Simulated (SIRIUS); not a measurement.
# AlP (F-43m) in SIRIUS: settings compared, part 4 of 4

SIRIUS 7.12.0. Earlier steps stand in the parts before.

## (10) Band structure, PBE

Input file sirius.json:

```json
{
  "control": {
    "processing_unit": "cpu",
    "std_evp_solver_name": "lapack",
    "gen_evp_solver_name": "lapack",
    "verbosity": 2,
    "print_forces": true,
    "ortho_rf": true,
    "use_second_variation": true,
    "rmt_max": 3.0,
    "num_bands_to_print": 19,
    "save_wf": true
  },
  "parameters": {
    "electronic_structure_method": "full_potential_lapwlo",
    "xc_functionals": ["XC_GGA_X_PBE", "XC_GGA_C_PBE"],
    "core_relativity": "none",
    "valence_relativity": "none",
    "num_fv_states": 19,
    "smearing": "fermi_dirac",
    "smearing_width": 0.0018374661,
    "pw_cutoff": 20,
    "gk_cutoff": 3.56,
    "lmax_apw": 10,
    "lmax_rho": 8,
    "lmax_pot": 8,
    "num_mag_dims": 0,
    "auto_rmt": 0,
    "ngridk": [8, 8, 8],
    "shiftk": [0, 0, 0],
    "num_dft_iter": 80,
    "energy_tol": 1e-07,
    "density_tol": 1e-05,
    "use_symmetry": true
  },
  "settings": {"tol_ne": 1e-10},
  "iterative_solver": {"type": "exact"},
  "mixer": {"type": "anderson", "beta": 0.5, "max_history": 8},
  "unit_cell": {
    "lattice_vectors": [[0.0, 5.1504485527, 5.1504485527], [5.1504485527, 0.0, 5.1504485527], [5.1504485527, 5.1504485527, 0.0]],
    "atom_types": ["Al", "P"],
    "atom_files": {"Al": "Al.json", "P": "P.json"},
    "atoms": {"Al": [[0.0, 0.0, 0.0]], "P": [[0.75, 0.75, 0.75]]}
  }
}
```

Input file Al.json:

```json
{
  "name": "aluminium",
  "symbol": "Al",
  "number": 13,
  "mass": 26.9815386,
  "rmin": 1e-06,
  "rmt": 2.19,
  "nrmt": 800,
  "rinf": 20.43,
  "core": "1s",
  "valence": [
    {"basis": [{"enu": -0.04, "dme": 0, "n": 0, "auto": 0}, {"enu": -0.04, "dme": 1, "n": 0, "auto": 0}]},
    {"l": 0, "n": 1, "basis": [{"enu": 0.0173, "dme": 0, "n": 0, "auto": 0}]},
    {"l": 1, "n": 2, "basis": [{"enu": 0.06, "dme": 0, "n": 0, "auto": 0}]},
    {"l": 2, "n": 3, "basis": [{"enu": 0.06, "dme": 0, "n": 0, "auto": 0}]},
    {"l": 3, "n": 4, "basis": [{"enu": 0.06, "dme": 0, "n": 0, "auto": 0}]}
  ],
  "lo": [
    {
      "l": 0,
      "basis": [{"enu": 0.0173, "dme": 0, "n": 0, "auto": 0}, {"enu": 0.0173, "dme": 1, "n": 0, "auto": 0}]
    },
    {
      "l": 0,
      "basis": [{"enu": -3.785, "dme": 0, "n": 2, "auto": 1}, {"enu": -3.785, "dme": 1, "n": 2, "auto": 1}]
    },
    {
      "l": 0,
      "basis": [{"enu": -3.785, "dme": 1, "n": 2, "auto": 1}, {"enu": 0.0173, "dme": 0, "n": 0, "auto": 0}]
    },
    {
      "l": 0,
      "basis": [{"enu": 0.0173, "dme": 0, "n": 0, "auto": 0}, {"enu": 3.3534, "dme": 0, "n": 0, "auto": 0}]
    },
    {"l": 1, "basis": [{"enu": 0.06, "dme": 0, "n": 0, "auto": 0}, {"enu": 0.06, "dme": 1, "n": 0, "auto": 0}]},
    {
      "l": 1,
      "basis": [{"enu": -2.3997, "dme": 0, "n": 2, "auto": 1}, {"enu": -2.3997, "dme": 1, "n": 2, "auto": 1}]
    },
    {
      "l": 1,
      "basis": [{"enu": -2.3997, "dme": 1, "n": 2, "auto": 1}, {"enu": 0.06, "dme": 0, "n": 0, "auto": 0}]
    },
    {"l": 1, "basis": [{"enu": 0.06, "dme": 0, "n": 0, "auto": 0}, {"enu": 3.8965, "dme": 0, "n": 0, "auto": 0}]},
    {"l": 2, "basis": [{"enu": 0.06, "dme": 0, "n": 0, "auto": 0}, {"enu": 0.06, "dme": 1, "n": 0, "auto": 0}]},
    {"l": 2, "basis": [{"enu": 0.06, "dme": 1, "n": 0, "auto": 0}, {"enu": 0.06, "dme": 2, "n": 0, "auto": 0}]},
    {"l": 2, "basis": [{"enu": 0.06, "dme": 0, "n": 0, "auto": 0}, {"enu": 3.3126, "dme": 0, "n": 0, "auto": 0}]},
    {"l": 3, "basis": [{"enu": 0.06, "dme": 0, "n": 0, "auto": 0}, {"enu": 0.06, "dme": 1, "n": 0, "auto": 0}]}
  ],
  "free_atom": [... radial grid and density of the free atom, the start of the SCF ...]
}
```

Input file P.json:

```json
{
  "name": "phosphorus",
  "symbol": "P",
  "number": 15,
  "mass": 30.973762,
  "rmin": 1e-06,
  "rmt": 2.19,
  "nrmt": 800,
  "rinf": 15.16,
  "core": "1s",
  "valence": [
    {"basis": [{"enu": -0.04, "dme": 0, "n": 0, "auto": 0}, {"enu": -0.04, "dme": 1, "n": 0, "auto": 0}]},
    {"l": 0, "n": 1, "basis": [{"enu": -0.0445, "dme": 0, "n": 0, "auto": 0}]},
    {"l": 1, "n": 2, "basis": [{"enu": 0.06, "dme": 0, "n": 0, "auto": 0}]},
    {"l": 2, "n": 3, "basis": [{"enu": 0.06, "dme": 0, "n": 0, "auto": 0}]},
    {"l": 3, "n": 4, "basis": [{"enu": 0.06, "dme": 0, "n": 0, "auto": 0}]}
  ],
  "lo": [
    {
      "l": 0,
      "basis": [{"enu": -0.0445, "dme": 0, "n": 0, "auto": 0}, {"enu": -0.0445, "dme": 1, "n": 0, "auto": 0}]
    },
    {
      "l": 0,
      "basis": [{"enu": -0.0445, "dme": 1, "n": 0, "auto": 0}, {"enu": -0.0445, "dme": 2, "n": 0, "auto": 0}]
    },
    {
      "l": 0,
      "basis": [{"enu": -6.0906, "dme": 0, "n": 2, "auto": 1}, {"enu": -6.0906, "dme": 1, "n": 2, "auto": 1}]
    },
    {
      "l": 0,
      "basis": [{"enu": -0.0445, "dme": 0, "n": 0, "auto": 0}, {"enu": 2.4575, "dme": 0, "n": 0, "auto": 0}]
    },
    {"l": 1, "basis": [{"enu": 0.06, "dme": 0, "n": 0, "auto": 0}, {"enu": 0.06, "dme": 1, "n": 0, "auto": 0}]},
    {
      "l": 1,
      "basis": [{"enu": -4.3088, "dme": 0, "n": 2, "auto": 1}, {"enu": -4.3088, "dme": 1, "n": 2, "auto": 1}]
    },
    {
      "l": 1,
      "basis": [{"enu": -4.3088, "dme": 1, "n": 2, "auto": 1}, {"enu": 0.06, "dme": 0, "n": 0, "auto": 0}]
    },
    {"l": 1, "basis": [{"enu": 0.06, "dme": 0, "n": 0, "auto": 0}, {"enu": 3.8965, "dme": 0, "n": 0, "auto": 0}]},
    {"l": 2, "basis": [{"enu": 0.06, "dme": 0, "n": 0, "auto": 0}, {"enu": 0.06, "dme": 1, "n": 0, "auto": 0}]},
    {"l": 2, "basis": [{"enu": 0.06, "dme": 1, "n": 0, "auto": 0}, {"enu": 0.06, "dme": 2, "n": 0, "auto": 0}]},
    {"l": 2, "basis": [{"enu": 0.06, "dme": 0, "n": 0, "auto": 0}, {"enu": 3.3126, "dme": 0, "n": 0, "auto": 0}]},
    {"l": 3, "basis": [{"enu": 0.06, "dme": 0, "n": 0, "auto": 0}, {"enu": 0.06, "dme": 1, "n": 0, "auto": 0}]}
  ],
  "free_atom": [... radial grid and density of the free atom, the start of the SCF ...]
}
```

Input file sirius_start.json:

```json
{
  "control": {
    "processing_unit": "cpu",
    "std_evp_solver_name": "lapack",
    "gen_evp_solver_name": "lapack",
    "verbosity": 1,
    "print_forces": false,
    "ortho_rf": true,
    "use_second_variation": true,
    "rmt_max": 3.0,
    "num_bands_to_print": 19,
    "save_wf": false
  },
  "parameters": {
    "electronic_structure_method": "full_potential_lapwlo",
    "xc_functionals": ["XC_LDA_X", "XC_LDA_C_PW"],
    "core_relativity": "none",
    "valence_relativity": "none",
    "num_fv_states": 19,
    "smearing": "fermi_dirac",
    "smearing_width": 0.0055123983,
    "pw_cutoff": 20,
    "gk_cutoff": 2.85,
    "lmax_apw": 10,
    "lmax_rho": 8,
    "lmax_pot": 8,
    "num_mag_dims": 0,
    "auto_rmt": 0,
    "ngridk": [3, 3, 3],
    "shiftk": [0, 0, 0],
    "num_dft_iter": 30,
    "energy_tol": 0.01,
    "density_tol": 0.05,
    "use_symmetry": true
  },
  "settings": {"tol_ne": 1e-10},
  "iterative_solver": {"type": "exact"},
  "mixer": {"type": "anderson", "beta": 0.5, "max_history": 8},
  "unit_cell": {
    "lattice_vectors": [[0.0, 5.1504485527, 5.1504485527], [5.1504485527, 0.0, 5.1504485527], [5.1504485527, 5.1504485527, 0.0]],
    "atom_types": ["Al", "P"],
    "atom_files": {"Al": "Al.json", "P": "P.json"},
    "atoms": {"Al": [[0.0, 0.0, 0.0]], "P": [[0.75, 0.75, 0.75]]}
  }
}
```

Input file sirius_bands.json:

```json
{
  "control": {
    "processing_unit": "cpu",
    "std_evp_solver_name": "lapack",
    "gen_evp_solver_name": "lapack",
    "verbosity": 2,
    "print_forces": true,
    "ortho_rf": true,
    "use_second_variation": true,
    "rmt_max": 3.0,
    "num_bands_to_print": 19,
    "save_wf": true
  },
  "parameters": {
    "electronic_structure_method": "full_potential_lapwlo",
    "xc_functionals": ["XC_GGA_X_PBE", "XC_GGA_C_PBE"],
    "core_relativity": "none",
    "valence_relativity": "none",
    "num_fv_states": 19,
    "smearing": "fermi_dirac",
    "smearing_width": 0.0018374661,
    "pw_cutoff": 20,
    "gk_cutoff": 3.56,
    "lmax_apw": 10,
    "lmax_rho": 8,
    "lmax_pot": 8,
    "num_mag_dims": 0,
    "auto_rmt": 0,
    "ngridk": [8, 8, 8],
    "shiftk": [0, 0, 0],
    "num_dft_iter": 80,
    "energy_tol": 1e-07,
    "density_tol": 1e-05,
    "use_symmetry": true
  },
  "settings": {"tol_ne": 1e-10},
  "iterative_solver": {"type": "exact"},
  "mixer": {"type": "anderson", "beta": 0.5, "max_history": 8},
  "unit_cell": {
    "lattice_vectors": [[0.0, 5.1504485527, 5.1504485527], [5.1504485527, 0.0, 5.1504485527], [5.1504485527, 5.1504485527, 0.0]],
    "atom_types": ["Al", "P"],
    "atom_files": {"Al": "Al.json", "P": "P.json"},
    "atoms": {"Al": [[0.0, 0.0, 0.0]], "P": [[0.75, 0.75, 0.75]]}
  },
  "kpoints_rel": {
    "G": [0.0, 0.0, 0.0],
    "K": [0.375, 0.375, 0.75],
    "L": [0.5, 0.5, 0.5],
    "U": [0.625, 0.25, 0.625],
    "W": [0.5, 0.25, 0.75],
    "X": [0.5, 0.0, 0.5]
  },
  "kpoints_path": ["G", "X", "W", "K", "G", "L", "U", "W", "L", "K"]
}
```

Potentials or basis: all-electron FP-LAPW (no relativity for the valence, core without relativity), apw+lo standard.

Run with:

```console
$ OMP_NUM_THREADS=1 sirius.scf --input=sirius_start.json --output=start.json
$ OMP_NUM_THREADS=1 sirius.scf --input=sirius.json --output=output.json --task=1
$ OMP_NUM_THREADS=1 sirius.scf --input=sirius_bands.json --output=bands_out.json --task=2
```

Standard output:

```text
[info] SIRIUS version : 7.12.0
[info] number of MPI ranks           : 1
[info] MPI grid                      : 1 1
[info] maximum number of OMP threads : 1
[fft] FFT context for density and potential
[fft] =====================================
[fft]   plane wave cutoff                     : 20
[fft]   grid size                             : 50 50 50   total : 125000
[fft]   grid limits                           : -24 25   -24 25   -24 25
[fft]   number of G-vectors within the cutoff : 36853
[fft]   number of G-shells                    : 986
[fft] FFT context for coarse grid
[fft] =====================================
[fft]   plane wave cutoff                     : 7.12
[fft]   grid size                             : 20 20 20   total : 8000
[fft]   grid limits                           : -9 10   -9 10   -9 10
[fft]   number of G-vectors within the cutoff : 1687
[fft]   number of G-shells                    : 67
[unit cell] lattice vectors
[unit cell]   a1 :       0.0000000000      5.1504485527      5.1504485527
[... 414 lines left out ...]
[find] valence_eval_sum               :     -57.31297270
[find] core_eval_sum                  :    -261.93582574
[find] kinetic energy                 :     582.80607904
[find] enuc                           :    -700.64259553
[find] <rho|V^{XC}>                   :     -53.92851014
[find] <rho|E^{XC}>                   :     -41.75407232
[find] <mag|B^{XC}>                   :       0.00000000
[find] <rho|V^{H}>                    :    -848.12636734
[find] smearing (-TS)                 :      -0.00000000
[find] SCF correction                 :      -0.00000915
[find] Total energy                   :    -583.65378163 (Ha),   -1167.30756326 (Ry)
[find] Free energy (E-TS)             :    -583.65378163 (Ha),   -1167.30756326 (Ry)
[find] band gap (eV)                  :       1.58465399
[find] Efermi                         :       0.18033712
[ground_state]
[ground_state] ==== total Forces in Ha/bohr =====
[ground_state] atom:    0, force:       0.0000000      0.0000000     -0.0000000
[ground_state] atom:    1, force:       0.0000000      0.0000000     -0.0000000
[ground_state] ==== contribution from density =====
[ground_state] atom:    0, force:       0.0000000      0.0000000     -0.0000000
[ground_state] atom:    1, force:       0.0000000     -0.0000000      0.0000000
[ground_state] ==== contribution from Hartree potential =====
[ground_state] atom:    0, force:       0.0000000      0.0000000     -0.0000000
[ground_state] atom:    1, force:      -0.0000000      0.0000000      0.0000000
[ground_state] ==== contribution from IBS =====
[ground_state] atom:    0, force:       0.0000000      0.0000000     -0.0000000
[ground_state] atom:    1, force:       0.0000000      0.0000000     -0.0000000
```

Wall time 37 s (1 thread of Arm Neoverse V2, shared host); peak memory 0.4 GiB.

What came out:

| Quantity | Value |
| --- | --- |
| Free energy | -15882.0285 eV |
| Band gap on the k mesh | 1.58 eV, indirect (least direct gap 3.44 eV) |
| Band gap along the path | 1.58 eV, indirect (least direct gap 3.44 eV) |
| All electrons inside the program's atomic spheres | P 13.46; Al 11.26 (radii Al 2.19, P 2.19 bohr) |

Levels at the corners of the path, in eV from the valence-band top:
```csv
point,band 9,band 10,band 11,band 12,band 13,band 14,band 15,band 16
Γ,-11.48,0.00,0.00,0.00,3.44,4.57,4.57,4.57
X,-9.10,-5.30,-2.11,-2.11,1.58,2.49,11.12,11.12
W,-9.05,-4.90,-3.19,-2.83,4.33,5.99,6.14,6.42
K,-9.13,-5.01,-3.43,-1.74,2.45,5.13,8.48,8.77
Γ,-11.48,0.00,0.00,0.00,3.44,4.57,4.57,4.57
L,-9.77,-5.53,-0.77,-0.77,2.89,4.82,4.82,8.30
U,-9.13,-5.01,-3.43,-1.74,2.45,5.13,8.48,8.77
W,-9.05,-4.90,-3.19,-2.83,4.33,5.99,6.14,6.42
L,-9.77,-5.53,-0.77,-0.77,2.89,4.82,4.82,8.30
K,-9.13,-5.01,-3.43,-1.74,2.45,5.13,8.48,8.77
```

## (11) Against experiment

Step 10. Against the measured gap of AlP, 2.505 eV (indirect; 4.2 K; a printed reference work, data compilation), the calculated 1.58 eV is off by -0.92 eV. The value is that of PBE, without temperature or zero-point motion. Semilocal functionals fall short of measured gaps as a rule.
